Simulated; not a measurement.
**Lu: equation of state with r2SCAN**

Crystal: Lu.

```xyz
2
Lattice="3.5031 0.0000 0.0000 -1.7515 3.0338 0.0000 0.0000 0.0000 5.5509" Properties=species:S:1:pos:R:3 pbc="T T T"
Lu    1.7516    1.0113    4.1632
Lu    0.0000    2.0225    1.3877
```

| Property | Result |
| --- | --- |
| Program | unnamed code |
| Task | equation of state |
| Functional | r2SCAN |
| Potentials or basis | all-electron LAPW, scalar-relativistic |
| Basis error allowed | 0.001 eV/atom |
| k mesh | 9 × 9 × 5 |
| Occupations | fermi-dirac, width 0.05 eV |
| Spin | no spin polarisation |

| Property | Result |
| --- | --- |
| Equilibrium volume | 29.11 Å³/atom |
| Bulk modulus at fixed shape and positions | 47 GPa |
| Pressure derivative of the bulk modulus | 3.0 |

Energy against volume, from the lowest point:
| volume (Å³/atom) | energy (meV/atom) |
| --- | --- |
| 27.727 | 10.09 |
| 28.317 | 3.10 |
| 28.906 | 0.00 |
| 29.496 | 0.50 |
| 30.086 | 4.33 |
| 30.676 | 11.23 |
| 31.266 | 20.95 |

All runs of the series together: 2.1 min on 1 thread of Arm Neoverse V1, with other jobs on the host.

Caveat: the cell was scaled at fixed shape and fractional positions, which overstates the stiffness of a crystal with free parameters, most of all of layers and chains. The run has no spin-orbit coupling, so splittings on Lu are missing.
